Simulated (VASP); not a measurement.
# SiRu (Pm-3m) in VASP: a series of runs, part 2 of 2

VASP 6.6.1. Earlier steps stand in the parts before.

## Step 4: Single point, PBE

This run uses another cell than the first one, of 13.41 Å³/atom, 1.082 times its volume.

INCAR

```
PREC = Accurate
ENCUT = 520
EDIFF = 1E-7
ISMEAR = 0
SIGMA = 0.1
LREAL = F
LASPH = T
NELM = 100
ALGO = Normal
ISIF = 2
LWAVE = F
LCHARG = T
GGA = PE
LELF = T
LVHAR = T
NBANDS = 16
```

KPOINTS

```
regular mesh
0
Gamma
  14 14 14
```

POSCAR

```
SiRu
1.0
    2.9935523808      0.0000000000      0.0000000000
    0.0000000000      2.9935523808      0.0000000000
    0.0000000000      0.0000000000      2.9935523808
Si Ru
1 1
Direct
    0.5000000000      0.5000000000      0.5000000000
    0.0000000000      0.0000000000      0.0000000000
```

Potentials or basis: VASP PAW PBE potentials, release 64 (Si, Ru_pv).

Launch:

```
cat potpaw_PBE.64/Si/POTCAR potpaw_PBE.64/Ru_pv/POTCAR > POTCAR
mpirun -np 1 vasp_std > vasp.out
```

OUTCAR:

```text
PREC = Accurate
   ENCUT = 520
   EDIFF = 1E-7
   ISMEAR = 0
   LREAL = F
   LASPH = T
   NELM = 100
   ISIF = 2
   GGA = PE

 ion  position               nearest neighbor table
   1  0.500  0.500  0.500-   2 2.59   2 2.59   2 2.59   2 2.59   2 2.59   2 2.59   2 2.59   2 2.59

   2  0.000  0.000  0.000-   1 2.59   1 2.59   1 2.59   1 2.59   1 2.59   1 2.59   1 2.59   1 2.59

  LATTYP: Found a simple cubic cell.
 ALAT       =     2.9935523808

  Lattice vectors:

 A1 = (   2.9935523808,   0.0000000000,   0.0000000000)
 A2 = (   0.0000000000,   2.9935523808,   0.0000000000)
 A3 = (   0.0000000000,   0.0000000000,   2.9935523808)

Analysis of symmetry for initial positions (statically):
=====================================================================
 Subroutine PRICEL returns:
 Original cell was already a primitive cell.

 Routine SETGRP: Setting up the symmetry group for a
 simple cubic supercell.

 Subroutine GETGRP returns: Found 48 space group operations
 (whereof 48 operations were pure point group operations)
[... 158 lines left out ...]
  ---------------------------------------------------
  ext. energy  EPLUGINS =         0.00000000
  ---------------------------------------------------
  free energy    TOTEN  =       -15.84509361 eV

  energy without entropy =      -15.84251935  energy(sigma->0) =      -15.84380648

 E-fermi :  12.1100     XC(G=0): -12.8339

 val. band max:       12.1014587355   @ k =   0.4286   0.3571   0.2857
 cond. band min:      12.1175245102   @ k =   0.5000   0.4286   0.4286
 fundamental gap:      0.0160657747
 Fermi energy:        12.1100430267

 k-point     1 :       0.0000    0.0000    0.0000
  band No.  band energies     occupation
      1     -30.6244      2.00000
      2     -30.6244      2.00000
      3     -30.6244      2.00000
      4      -0.4298      2.00000
      5       7.5604      2.00000
      6       7.5604      2.00000
[... 433 lines left out ...]
      3     -30.6023      2.00000
      4       2.2265      2.00000
      5       6.2712      2.00000
      6       8.2023      2.00000
[... 8 lines left out ...]
     15      23.2350      0.00000
     16      23.9180      0.00000

 [... further k-points ...]
[... 5 lines left out ...]
  --------------------------------------------------------------------------------------
  -------------------------------------------------------------------------------------
  Total       -2.1444664     -2.1444664     -2.1444664      0.0000000      0.0000000     -0.0000000
  in kB     -128.0764374   -128.0764374   -128.0764374      0.0000000      0.0000000     -0.0000000
  external PRESSURE =    -128.0764374 kB  Pullay stress =       0.0000000 kB

 VOLUME and BASIS-vectors are now :
 -----------------------------------------------------------------------------
  energy-cutoff  :      520.00
  volume of cell :       26.83
      direct lattice vectors                 reciprocal lattice vectors
     2.993552381  0.000000000  0.000000000     0.334051278  0.000000000  0.000000000
     0.000000000  2.993552381  0.000000000     0.000000000  0.334051278  0.000000000
     0.000000000  0.000000000  2.993552381     0.000000000  0.000000000  0.334051278

 POSITION                                       TOTAL-FORCE (eV/Angst)
 -----------------------------------------------------------------------------------
      1.49678      1.49678      1.49678         0.000000      0.000000      0.000000
      0.00000      0.00000      0.00000         0.000000      0.000000      0.000000
 -----------------------------------------------------------------------------------
    total drift:                                0.000000      0.000000      0.000000

  FREE ENERGIE OF THE ION-ELECTRON SYSTEM (eV)
  ---------------------------------------------------
  free  energy   TOTEN  =       -15.8450936143 eV

  energy  without entropy=      -15.8425193473  energy(sigma->0) =      -15.84380648
```

OSZICAR:

```text
N       E                     dE             d eps       ncg     rms          rms(c)
DAV:   1     0.121594646730E+03    0.12159E+03   -0.10078E+04  3848   0.111E+03
DAV:   2    -0.145494117101E+02   -0.13614E+03   -0.13143E+03  4376   0.304E+02
DAV:   3    -0.165423543356E+02   -0.19929E+01   -0.19879E+01  4760   0.386E+01
DAV:   4    -0.165521464963E+02   -0.97922E-02   -0.97891E-02  4752   0.294E+00
DAV:   5    -0.165522806555E+02   -0.13416E-03   -0.13414E-03  4992   0.288E-01    0.140E+01
DAV:   6    -0.160075297572E+02    0.54475E+00   -0.30858E+00  4352   0.181E+01    0.354E+00
DAV:   7    -0.158652314904E+02    0.14230E+00   -0.39142E-01  4016   0.658E+00    0.315E+00
DAV:   8    -0.158451231936E+02    0.20108E-01   -0.51185E-02  4504   0.180E+00    0.345E-01
DAV:   9    -0.158451067510E+02    0.16443E-04   -0.77019E-04  4968   0.193E-01    0.251E-01
DAV:  10    -0.158451055356E+02    0.12154E-05   -0.23402E-04  4232   0.165E-01    0.264E-02
DAV:  11    -0.158450945608E+02    0.10975E-04   -0.23071E-05  4496   0.521E-02    0.117E-02
DAV:  12    -0.158450937006E+02    0.86021E-06   -0.43675E-07  4936   0.547E-03    0.230E-03
DAV:  13    -0.158450936143E+02    0.86332E-07   -0.20055E-08  2992   0.123E-03
   1 F= -.15845094E+02 E0= -.15843806E+02  d E =-.257427E-02
```

stdout:

```text
POSCAR found type information on POSCAR SiRu
 POSCAR found :  2 types and       2 ions
 scaLAPACK will be used
 LDA part: xc-table for (Slater+PW92), standard interpolation
 POSCAR, INCAR and KPOINTS ok, starting setup
 FFT: planning ... GRIDC
 FFT: planning ... GRID_SOFT
 FFT: planning ... GRID
 WAVECAR not read
 entering main loop
```

Wall time 13 s (1 thread of Intel Xeon 6975P-C (Granite Rapids), shared host); peak memory 0.17 GiB.

What came out:

- Free energy: -15.8451 eV
- Pressure: -12.8 GPa
- Band gap on the k mesh: none (metal or under the smearing width)

## Step 5: Summary

| cell | k mesh | gap on the mesh (eV) | pressure (GPa) |
| --- | --- | --- | --- |
| Pm-3m, 12.4 Å³/atom | 6 × 6 × 6 | none | 6.0 |
| Pm-3m, 12.65 Å³/atom | 14 × 14 × 14 | none | -0.1 |
| Pm-3m, 13.41 Å³/atom | 14 × 14 × 14 | none | -12.8 |

Alike in all rows: task single point; level PBE; potentials or basis VASP PAW PBE potentials, release 64 (Si, Ru_pv); no spin polarisation; cutoff (eV) 520; smearing gaussian 0.1 eV.

Every run on the cell as given and a fine mesh finds a metal.

Absolute energies hang on the potentials; compare differences alone.
